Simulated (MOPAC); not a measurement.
**PM7 on RbScS2: a test of settings**

Which settings matter? One reference run, then one change at a time; some changes are unwise on purpose.

Method: PM7, atoms fixed, no spin polarisation, in MOPAC 23.2.5.

2 further runs of the same task are left out: 1 that didn't finish, 1 set aside as unsound or not needed.

### Step 1. The system as given

The structure is trigonal, space group R-3m (No. 166). The conventional cell has a = 3.851 Å, b = 3.851 Å, c = 22.752 Å, α = 90.00°, β = 90.00°, γ = 120.00°. Rb (site symmetry -3m) has 6 S at 3.27 Å as nearest neighbours. Around Sc (site symmetry -3m) lie 6 S at 2.62 Å. S (site symmetry 3m) is surrounded by 3 Sc at 2.62 Å and 3 Rb at 3.27 Å.

As a file:

```
CELL_PARAMETERS angstrom
1.92548 1.11167 7.58413
-1.92548 1.11167 7.58413
0.00000 -2.22335 7.58413
ATOMIC_POSITIONS crystal
Rb 0.00000 0.00000 0.00000
Sc 0.50000 0.50000 0.50000
S 0.22778 0.22778 0.22778
S 0.77222 0.77222 0.77222
```

### Step 2. The reference run

The gap of PM6 and PM7 is a difference of Hartree-Fock-like orbital energies, with no screening; it often comes out too large, and it hangs on the parameters.

Contents of run.mop:

```
PM7 1SCF GRADIENTS AUX(PRECISION=6) THREADS=1
crystal as a cluster of 3x3x1 conventional cells

Rb 0.000000 1 0.000000 1 0.000000 1
Sc 0.000000 1 -0.000000 1 11.376200 1
S -0.000000 1 -0.000000 1 5.182468 1
S -0.000000 1 -0.000000 1 17.569933 1
Rb -1.925475 1 3.335021 1 0.000000 1
Sc -1.925475 1 3.335021 1 11.376200 1
S -1.925475 1 3.335021 1 5.182468 1
S -1.925475 1 3.335021 1 17.569933 1
Rb -3.850950 1 6.670041 1 0.000000 1
Sc -3.850950 1 6.670041 1 11.376200 1
S -3.850950 1 6.670041 1 5.182468 1
S -3.850950 1 6.670041 1 17.569933 1
Rb 3.850950 1 0.000000 1 0.000000 1
Sc 3.850950 1 -0.000000 1 11.376200 1
S 3.850950 1 -0.000000 1 5.182468 1
S 3.850950 1 -0.000000 1 17.569933 1
Rb 1.925475 1 3.335021 1 0.000000 1
Sc 1.925475 1 3.335021 1 11.376200 1
S 1.925475 1 3.335021 1 5.182468 1
S 1.925475 1 3.335021 1 17.569933 1
Rb 1.925475 1 1.111674 1 7.584134 1
Sc 1.925475 1 1.111674 1 18.960334 1
S 1.925475 1 1.111674 1 12.766601 1
S 1.925475 1 1.111674 1 2.401666 1
Rb 0.000000 1 6.670041 1 0.000000 1
Sc 0.000000 1 6.670041 1 11.376200 1
S 0.000000 1 6.670041 1 5.182468 1
S 0.000000 1 6.670041 1 17.569933 1
Rb 0.000000 1 4.446694 1 7.584134 1
Sc 0.000000 1 4.446694 1 18.960334 1
S 0.000000 1 4.446694 1 12.766601 1
S 0.000000 1 4.446694 1 2.401666 1
Rb 0.000000 1 2.223347 1 15.168267 1
Sc 0.000000 1 2.223347 1 3.792067 1
S 0.000000 1 2.223347 1 20.350735 1
S 0.000000 1 2.223347 1 9.985799 1
Rb -1.925475 1 7.781715 1 7.584134 1
Sc -1.925475 1 7.781715 1 18.960334 1
S -1.925475 1 7.781715 1 12.766601 1
S -1.925475 1 7.781715 1 2.401666 1
Rb -1.925475 1 5.558368 1 15.168267 1
Sc -1.925475 1 5.558368 1 3.792067 1
S -1.925475 1 5.558368 1 20.350735 1
S -1.925475 1 5.558368 1 9.985799 1
Rb -3.850950 1 8.893389 1 15.168267 1
Sc -3.850950 1 8.893389 1 3.792067 1
S -3.850950 1 8.893389 1 20.350735 1
S -3.850950 1 8.893389 1 9.985799 1
Rb 7.701900 1 0.000000 1 0.000000 1
Sc 7.701900 1 -0.000000 1 11.376200 1
S 7.701900 1 -0.000000 1 5.182468 1
S 7.701900 1 -0.000000 1 17.569933 1
Rb 5.776425 1 3.335021 1 0.000000 1
Sc 5.776425 1 3.335021 1 11.376200 1
S 5.776425 1 3.335021 1 5.182468 1
S 5.776425 1 3.335021 1 17.569933 1
Rb 5.776425 1 1.111674 1 7.584134 1
Sc 5.776425 1 1.111674 1 18.960334 1
S 5.776425 1 1.111674 1 12.766601 1
S 5.776425 1 1.111674 1 2.401666 1
Rb 3.850950 1 6.670041 1 0.000000 1
Sc 3.850950 1 6.670041 1 11.376200 1
S 3.850950 1 6.670041 1 5.182468 1
S 3.850950 1 6.670041 1 17.569933 1
Rb 3.850950 1 4.446694 1 7.584134 1
Sc 3.850950 1 4.446694 1 18.960334 1
S 3.850950 1 4.446694 1 12.766601 1
S 3.850950 1 4.446694 1 2.401666 1
Rb 3.850950 1 2.223347 1 15.168267 1
Sc 3.850950 1 2.223347 1 3.792067 1
S 3.850950 1 2.223347 1 20.350735 1
S 3.850950 1 2.223347 1 9.985799 1
Rb 1.925475 1 7.781715 1 7.584134 1
Sc 1.925475 1 7.781715 1 18.960334 1
S 1.925475 1 7.781715 1 12.766601 1
S 1.925475 1 7.781715 1 2.401666 1
Rb 1.925475 1 5.558368 1 15.168267 1
Sc 1.925475 1 5.558368 1 3.792067 1
S 1.925475 1 5.558368 1 20.350735 1
S 1.925475 1 5.558368 1 9.985799 1
Rb 0.000000 1 8.893389 1 15.168267 1
Sc 0.000000 1 8.893389 1 3.792067 1
S 0.000000 1 8.893389 1 20.350735 1
S 0.000000 1 8.893389 1 9.985799 1
Rb 9.627376 1 1.111674 1 7.584134 1
Sc 9.627376 1 1.111674 1 18.960334 1
S 9.627376 1 1.111674 1 12.766601 1
S 9.627376 1 1.111674 1 2.401666 1
Rb 7.701900 1 4.446694 1 7.584134 1
Sc 7.701900 1 4.446694 1 18.960334 1
S 7.701900 1 4.446694 1 12.766601 1
S 7.701900 1 4.446694 1 2.401666 1
Rb 7.701900 1 2.223347 1 15.168267 1
Sc 7.701900 1 2.223347 1 3.792067 1
S 7.701900 1 2.223347 1 20.350735 1
S 7.701900 1 2.223347 1 9.985799 1
Rb 5.776425 1 7.781715 1 7.584134 1
Sc 5.776425 1 7.781715 1 18.960334 1
S 5.776425 1 7.781715 1 12.766601 1
S 5.776425 1 7.781715 1 2.401666 1
Rb 5.776425 1 5.558368 1 15.168267 1
Sc 5.776425 1 5.558368 1 3.792067 1
S 5.776425 1 5.558368 1 20.350735 1
S 5.776425 1 5.558368 1 9.985799 1
Rb 3.850950 1 8.893389 1 15.168267 1
Sc 3.850950 1 8.893389 1 3.792067 1
S 3.850950 1 8.893389 1 20.350735 1
S 3.850950 1 8.893389 1 9.985799 1
Tv 11.552851 1 0.000000 1 0.000000 1
Tv -5.776425 1 10.005062 1 0.000000 1
Tv 0.000000 1 -0.000000 1 22.752401 1
```

Started as:

```
$ mopac run.mop
```

Output:

```text
be used
 *  1SCF       - DO 1 SCF AND THEN STOP
 *  THREADS=1  - MULTI-THREADING NOT USED
 *  T=         - A TIME OF 172800.0 SECONDS REQUESTED
 *  DUMP=N     - RESTART FILE WRITTEN EVERY 7200.0 SECONDS REQUESTED
 *  AUX        - OUTPUT AUXILIARY INFORMATION
 *  GRADIENTS  - ALL GRADIENTS TO BE PRINTED
 *******************************************************************************
PM7 1SCF GRADIENTS AUX(PRECISION=6) THREADS=1
 crystal as a cluster of 3x3x1 conventional cells

   ATOM   CHEMICAL          X               Y               Z
  NUMBER   SYMBOL      (ANGSTROMS)     (ANGSTROMS)     (ANGSTROMS)

     1      Rb          0.00000000  *   0.00000000  *   0.00000000  *
     2      Sc          0.00000000  *  -0.00000000  *  11.37620000  *
     3       S         -0.00000000  *  -0.00000000  *   5.18246800  *
[... 107 lines of this table left out ...]
   111      Tv          0.00000000  *  -0.00000000  *  22.75240100  *

                   THE SYSTEM IS A SOLID

                UNIT CELL TRANSLATION VECTORS

              X                Y              Z
    T1 =    11.5528510      0.0000000      0.0000000
    T2 =    -5.7764250     10.0050620      0.0000000
    T3 =     0.0000000     -0.0000000     22.7524010

          CARTESIAN COORDINATES

    NO.       ATOM           X           Y           Z

     1        Rb          0.0000      0.0000      0.0000
     2        Sc          0.0000     -0.0000     11.3762
     3         S         -0.0000     -0.0000      5.1825
[... 104 lines of this table left out ...]
   108         S          3.8510      8.8934      9.9858

 General Reference for PM7:
 "Optimization of Parameters for Semiempirical Methods VI: More Modifications to the
 NDDO Approximations and Re-optimization of Parameters", J. J. P. Stewart, J. Mol. Mod., 1:32, 19 (2013)

           Empirical Formula: Rb27 Sc27 S54  =   108 atoms

      RHF CALCULATION, NO. OF DOUBLY OCCUPIED LEVELS = 216

                   THE SYSTEM IS A SOLID

                UNIT CELL TRANSLATION VECTORS

              X                Y              Z
    T1 =    11.5528510      0.0000000      0.0000000
    T2 =    -5.7764250     10.0050620      0.0000000
    T3 =     0.0000000     -0.0000000     22.7524010

 -------------------------------------------------------------------------------
 PM7 1SCF GRADIENTS AUX(PRECISION=6) THREADS=1
 crystal as a cluster of 3x3x1 conventional cells

     1SCF WAS SPECIFIED, SO BFGS WAS NOT USED
     SCF FIELD WAS ACHIEVED

                              PM7 CALCULATION
                                                       MOPAC v23.2.5 Linux

          FINAL HEAT OF FORMATION =       2151.32347 KCAL/MOL =    9001.13739 KJ/MOL
          H.o.F. per unit cell    =         79.67865 KCAL, for 27 unit cells, unit cell = Rb1 Sc1 S2

          GRADIENT NORM           =       2115.70914          =       203.58422 PER ATOM
          IONIZATION POTENTIAL    =         11.577614 EV
          HOMO LUMO ENERGIES (EV) =        -11.578-10.087
          NO. OF FILLED LEVELS    =        216
          MOLECULAR WEIGHT        =       5252.6799         POINT GROUP:  C1

          VOLUME OF UNIT CELL     =       2629.882 CUBIC ANGSTROMS

          DENSITY                 =          3.317 GRAMS/CC
                              A   =         11.553 ANGSTROMS
                              B   =         11.553 ANGSTROMS
                              C   =         22.752 ANGSTROMS
                            ALPHA =         90.000 DEGREES
                            BETA  =         90.000 DEGREES
                            GAMMA =        120.000 DEGREES

           Pressure required to constrain translation vectors
           Tv( 109)  Pressure:  39.02 GPa
           Tv( 110)  Pressure:  38.83 GPa
           Tv( 111)  Pressure:  21.23 GPa

           Stress tensor in GPa using Voigt notation (xx, yy, zz, yz, xz, xy):
              -38.988   -38.865   -23.989     0.189     0.265    -0.066

          SCF CALCULATIONS        =          1

          WALL-CLOCK TIME         =     54.875 SECONDS
          COMPUTATION TIME        =     54.874 SECONDS

          LARGEST ATOMIC GRADIENTS

          Atom     Label                     Cartesian Gradients           Cartesian Coordinates       |Gradient|
                                           X          Y          Z        X          Y          Z

[... 6 lines left out ...]
       FINAL  POINT  AND  DERIVATIVES
[... 106 lines left out ...]
    105         35  S    CARTESIAN Z    20.350735    -13.887999  KCAL/ANGSTROM
    106         36  S    CARTESIAN X     0.000000     -1.172052  KCAL/ANGSTROM
    107         36  S    CARTESIAN Y     2.223347     -1.084240  KCAL/ANGSTROM
    108         36  S    CARTESIAN Z     9.985799     13.895667  KCAL/ANGSTROM
    109         37 Rb    CARTESIAN X    -1.925475      0.008004  KCAL/ANGSTROM
    110         37 Rb    CARTESIAN Y     7.781715      0.007299  KCAL/ANGSTROM
    111         37 Rb    CARTESIAN Z     7.584134      0.000724  KCAL/ANGSTROM
    112         38 Sc    CARTESIAN X    -1.925475      0.007682  KCAL/ANGSTROM
    113         38 Sc    CARTESIAN Y     7.781715      0.008027  KCAL/ANGSTROM
    114         38 Sc    CARTESIAN Z    18.960334     -0.000577  KCAL/ANGSTROM
    115         39  S    CARTESIAN X    -1.925475      1.175315  KCAL/ANGSTROM
    116         39  S    CARTESIAN Y     7.781715      1.087053  KCAL/ANGSTROM
    117         39  S    CARTESIAN Z    12.766601    -13.894021  KCAL/ANGSTROM
    118         40  S    CARTESIAN X    -1.925475     -1.171824  KCAL/ANGSTROM
    119         40  S    CARTESIAN Y     7.781715     -1.083483  KCAL/ANGSTROM
    120         40  S    CARTESIAN Z     2.401666     13.894670  KCAL/ANGSTROM
    121         41 Rb    CARTESIAN X    -1.925475      0.007052  KCAL/ANGSTROM
    122         41 Rb    CARTESIAN Y     5.558368      0.006327  KCAL/ANGSTROM
    123         41 Rb    CARTESIAN Z    15.168267      0.002036  KCAL/ANGSTROM
    124         42 Sc    CARTESIAN X    -1.925475      0.008087  KCAL/ANGSTROM
    125         42 Sc    CARTESIAN Y     5.558368      0.006785  KCAL/ANGSTROM
    126         42 Sc    CARTESIAN Z     3.792067      0.002679  KCAL/ANGSTROM
    127         43  S    CARTESIAN X    -1.925475      1.180833  KCAL/ANGSTROM
    128         43  S    CARTESIAN Y     5.558368      1.090374  KCAL/ANGSTROM
    129         43  S    CARTESIAN Z    20.350735    -13.889316  KCAL/ANGSTROM
    130         44  S    CARTESIAN X    -1.925475     -1.170839  KCAL/ANGSTROM
    131         44  S    CARTESIAN Y     5.558368     -1.082682  KCAL/ANGSTROM
    132         44  S    CARTESIAN Z     9.985799     13.895781  KCAL/ANGSTROM
    133         45 Rb    CARTESIAN X    -3.850950      0.010155  KCAL/ANGSTROM
    134         45 Rb    CARTESIAN Y     8.893389      0.009795  KCAL/ANGSTROM
    135         45 Rb    CARTESIAN Z    15.168267      0.002178  KCAL/ANGSTROM
    136         46 Sc    CARTESIAN X    -3.850950      0.012605  KCAL/ANGSTROM
    137         46 Sc    CARTESIAN Y     8.893389      0.011574  KCAL/ANGSTROM
    138         46 Sc    CARTESIAN Z     3.792067      0.002956  KCAL/ANGSTROM
    139         47  S    CARTESIAN X    -3.850950      1.181815  KCAL/ANGSTROM
    140         47  S    CARTESIAN Y     8.893389      1.090875  KCAL/ANGSTROM
    141        
[...]
0     4.446694000     7.584134000
  66   Sc        3.850950000     4.446694000    18.960334000
  67    S        3.850950000     4.446694000    12.766601000
[... 40 lines of this table left out ...]
 108    S        3.850950000     8.893389000     9.985799000

           Empirical Formula: Rb27 Sc27 S54  =   108 atoms

                  EIGENVALUES
 -39.59582 -36.37083 -36.37083 -30.99249 -30.99249 -30.98985 -30.98984 -30.98903
 -30.98903 -30.78609 -30.78609 -30.44496 -30.44495 -30.44273 -30.44272 -30.44203
 -30.44203 -30.33761 -30.33753 -30.33413 -30.33412 -30.33309 -30.33308 -28.47258
[... 101 lines of this table left out ...]
   8.33391   8.33394   8.33395   8.33395   8.33397

              NET ATOMIC CHARGES AND DIPOLE CONTRIBUTIONS

  ATOM NO.   TYPE          CHARGE      No. of ELECS.   s-Pop       p-Pop       d-Pop
    1         Rb           0.710854        0.2891     0.28913     0.00001
    2         Sc           1.961490        1.0385     0.56383     0.47370     0.00097
    3          S          -1.336172        7.3362     1.94189     5.34348     0.05080
[... 104 lines of this table left out ...]
  108          S          -1.336176        7.3362     1.94189     5.34348     0.05080

          ATOMIC ORBITAL ELECTRON POPULATIONS

     Atom    s        px        py        pz      x^2-y^2     xz        z^2       yz        xy
    1 Rb   0.28913   0.00000   0.00000   0.00000
    2 Sc   0.56383   0.16643   0.16356   0.14371   0.00019   0.00029   0.00002   0.00029   0.00019
    3  S   1.94189   1.78331   1.75916   1.80101   0.00173   0.01841   0.01098   0.01792   0.00177
[... 104 lines of this table left out ...]
  108  S   1.94189   1.78331   1.75916   1.80101   0.00173   0.01841   0.01098   0.01792   0.00177

 **********************
 *                    *
 * JOB ENDED NORMALLY *
 *                    *
 **********************

 TOTAL JOB TIME:            55.23 SECONDS

 == MOPAC DONE ==
```

It took 56 s on 1 thread of Arm Neoverse N1, shared host; peak memory 0.19 GiB.

Gap 1.49 eV. The 108 atoms of the cluster fold only a few k-points onto the zone centre, so gap and energy may not be converged in the cluster's size.

### Step 3. Change: method = MNDOD

Changes to run.mop since step 2:

```diff
@@ -1,2 +1,2 @@
-PM7 1SCF GRADIENTS AUX(PRECISION=6) THREADS=1
+MNDOD 1SCF GRADIENTS AUX(PRECISION=6) THREADS=1
 crystal as a cluster of 3x3x1 conventional cells
```

Started as:

```
$ mopac run.mop
```

Output:

```text
[... start of the log left out ...]
   101        Rb          5.7764      5.5584     15.1683
   102        Sc          5.7764      5.5584      3.7921
   103         S          5.7764      5.5584     20.3507
   104         S          5.7764      5.5584      9.9858
   105        Rb          3.8510      8.8934     15.1683
   106        Sc          3.8510      8.8934      3.7921
   107         S          3.8510      8.8934     20.3507
   108         S          3.8510      8.8934      9.9858

  S: (MNDO/d): W.THIEL AND A.A.VOITYUK, J. PHYS. CHEM., 100, 616 (1996)
 DATA ARE NOT AVAILABLE FOR ELEMENT NO. 21
 DATA ARE NOT AVAILABLE FOR ELEMENT NO. 37

          SOME ELEMENTS HAVE BEEN SPECIFIED FOR WHICH
          NO PARAMETERS ARE AVAILABLE.  CALCULATION STOPPED.

          Parameters for some elements are missing

           Empirical Formula: Rb27 Sc27 S54  =   108 atoms

 ******************************************************************************
 *                                                                            *
 *     Error and normal termination messages reported in this calculation     *
 *                                                                            *
 * Parameters for some elements are missing                                   *
 * JOB ENDED NORMALLY                                                         *
 *                                                                            *
 ******************************************************************************

 TOTAL JOB TIME:             0.01 SECONDS

 == MOPAC DONE ==
```

Wall time 0.07 s (1 thread of Arm Neoverse N1, shared host); peak memory 0.015 GiB.

The program refused the job: «Parameters for some elements are missing».

### Step 4. Change: CUTOFP = 10

Changes to run.mop since step 3:

```diff
@@ -1,2 +1,2 @@
-MNDOD 1SCF GRADIENTS AUX(PRECISION=6) THREADS=1
+PM7 1SCF CUTOFP=10 GRADIENTS AUX(PRECISION=6) THREADS=1
 crystal as a cluster of 3x3x1 conventional cells
```

Started as:

```
$ mopac run.mop
```

Output:

```text
be used
 *  1SCF       - DO 1 SCF AND THEN STOP
 *  THREADS=1  - MULTI-THREADING NOT USED
 *  T=         - A TIME OF 172800.0 SECONDS REQUESTED
 *  DUMP=N     - RESTART FILE WRITTEN EVERY 7200.0 SECONDS REQUESTED
 *  CUTOFP=    - CUTOFF FOR POLYMER ELECTROSTATICS = 10.00A
 *  AUX        - OUTPUT AUXILIARY INFORMATION
 *  GRADIENTS  - ALL GRADIENTS TO BE PRINTED
 *******************************************************************************
PM7 1SCF CUTOFP=10 GRADIENTS AUX(PRECISION=6) THREADS=1
 crystal as a cluster of 3x3x1 conventional cells

   ATOM   CHEMICAL          X               Y               Z
  NUMBER   SYMBOL      (ANGSTROMS)     (ANGSTROMS)     (ANGSTROMS)

     1      Rb          0.00000000  *   0.00000000  *   0.00000000  *
     2      Sc          0.00000000  *  -0.00000000  *  11.37620000  *
     3       S         -0.00000000  *  -0.00000000  *   5.18246800  *
[... 107 lines of this table left out ...]
   111      Tv          0.00000000  *  -0.00000000  *  22.75240100  *

                   THE SYSTEM IS A SOLID

                UNIT CELL TRANSLATION VECTORS

              X                Y              Z
    T1 =    11.5528510      0.0000000      0.0000000
    T2 =    -5.7764250     10.0050620      0.0000000
    T3 =     0.0000000     -0.0000000     22.7524010

          CARTESIAN COORDINATES

    NO.       ATOM           X           Y           Z

     1        Rb          0.0000      0.0000      0.0000
     2        Sc          0.0000     -0.0000     11.3762
     3         S         -0.0000     -0.0000      5.1825
[... 104 lines of this table left out ...]
   108         S          3.8510      8.8934      9.9858

 General Reference for PM7:
 "Optimization of Parameters for Semiempirical Methods VI: More Modifications to the
 NDDO Approximations and Re-optimization of Parameters", J. J. P. Stewart, J. Mol. Mod., 1:32, 19 (2013)

           Empirical Formula: Rb27 Sc27 S54  =   108 atoms

      RHF CALCULATION, NO. OF DOUBLY OCCUPIED LEVELS = 216

                   THE SYSTEM IS A SOLID

                UNIT CELL TRANSLATION VECTORS

              X                Y              Z
    T1 =    11.5528510      0.0000000      0.0000000
    T2 =    -5.7764250     10.0050620      0.0000000
    T3 =     0.0000000     -0.0000000     22.7524010

 -------------------------------------------------------------------------------
 PM7 1SCF CUTOFP=10 GRADIENTS AUX(PRECISION=6) THREADS=1
 crystal as a cluster of 3x3x1 conventional cells

     1SCF WAS SPECIFIED, SO BFGS WAS NOT USED
     SCF FIELD WAS ACHIEVED

                              PM7 CALCULATION
                                                       MOPAC v23.2.5 Linux

          FINAL HEAT OF FORMATION =       2063.47617 KCAL/MOL =    8633.58427 KJ/MOL
          H.o.F. per unit cell    =         76.42504 KCAL, for 27 unit cells, unit cell = Rb1 Sc1 S2

[... 4 lines left out ...]
          MOLECULAR WEIGHT        =       5252.6799         POINT GROUP:  C1
[... 35 lines left out ...]
       FINAL  POINT  AND  DERIVATIVES
[... 145 lines left out ...]
  67    S        3.850950000     4.446694000    12.766601000
[... 40 lines of this table left out ...]
 108    S        3.850950000     8.893389000     9.985799000

           Empirical Formula: Rb27 Sc27 S54  =   108 atoms

                  EIGENVALUES
 -39.53033 -36.31835 -36.31834 -30.97138 -30.97138 -30.96881 -30.96881 -30.96804
 -30.96804 -30.76473 -30.76473 -30.42867 -30.42866 -30.42635 -30.42634 -30.42565
 -30.42564 -30.32064 -30.32056 -30.31713 -30.31713 -30.31610 -30.31610 -28.46318
[... 101 lines of this table left out ...]
   8.48551   8.48552   8.48553   8.48553   8.48555

              NET ATOMIC CHARGES AND DIPOLE CONTRIBUTIONS

  ATOM NO.   TYPE          CHARGE      No. of ELECS.   s-Pop       p-Pop       d-Pop
    1         Rb           0.713441        0.2866     0.28655     0.00001
    2         Sc           1.975021        1.0250     0.55940     0.46464     0.00095
    3          S          -1.344230        7.3442     1.94213     5.35089     0.05121
[... 104 lines of this table left out ...]
  108          S          -1.344235        7.3442     1.94213     5.35089     0.05121

          ATOMIC ORBITAL ELECTRON POPULATIONS

     Atom    s        px        py        pz      x^2-y^2     xz        z^2       yz        xy
    1 Rb   0.28655   0.00000   0.00000   0.00000
    2 Sc   0.55940   0.16321   0.16040   0.14103   0.00018   0.00028   0.00002   0.00028   0.00018
    3  S   1.94213   1.78597   1.76181   1.80312   0.00172   0.01852   0.01119   0.01803   0.00176
[... 104 lines of this table left out ...]
  108  S   1.94213   1.78597   1.76181   1.80312   0.00172   0.01852   0.01119   0.01803   0.00176

 **********************
 *                    *
 * JOB ENDED NORMALLY *
 *                    *
 **********************

 TOTAL JOB TIME:            40.66 SECONDS

 == MOPAC DONE ==
```

It took 41 s on 1 thread of Arm Neoverse N1, shared host; peak memory 0.18 GiB.

Against the reference run the gap moves by +0.19 eV and the energy by -35.3 meV/atom.

[end of part 1 of 2]
